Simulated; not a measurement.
**CrBr2: the effect of functional**

CrBr2:

```
CELL_PARAMETERS angstrom
3.66823 -1.79368 0.00000
3.66823 1.79368 0.00000
-0.71201 0.00000 6.33395
ATOMIC_POSITIONS crystal
Br 0.35423 0.35423 0.76677
Br 0.64577 0.64577 0.23323
Cr 0.00000 0.00000 0.00000
```

The cell is a database's computed one.

The cell isn't the ideal one: volume scaled by 0.94.

Alike in all runs:

| Quantity | Value |
| --- | --- |
| Program | unnamed code |
| Task | single point |
| Potentials or basis | all-electron LAPW, scalar-relativistic |
| Cutoff | 263 eV (chosen from the basis error) |
| Basis error allowed | 0.002 eV/atom |
| k mesh | 8 × 8 × 4 |
| Occupations | fermi-dirac, width 0.05 eV |
| Spin | collinear spin, ferromagnetic start |
| Starting moments | [0.0, 0.0, 3.0] μB |

```csv
functional,gap on the mesh (eV),pressure (GPa),largest force (eV/Å)
LDA,?,?,?
PBEsol,0.42,-0.1,0.06
r2SCAN,1.11,2.0,0.38
```

Question: What does the run with functional LDA give?

Answer: gap on the mesh 0.28 eV; pressure -2.1 GPa; largest force 0.17 eV/Å.

Caveats: this functional lacks dispersion, which binds the layers, so the pressure and a relaxed spacing across them are unreliable (some runs).

A k mesh can miss the band edges.

Wall time of the runs with 3 atoms in the input: PBEsol single point, 33 s; LDA single point, 33 s; r2SCAN single point, 45 s. They ran on 4 threads of Intel Xeon Platinum 8259CL (Skylake/Cascade Lake). Each time covers all that its run computed. The hosts were shared, so the times are rough. The program was a development build.
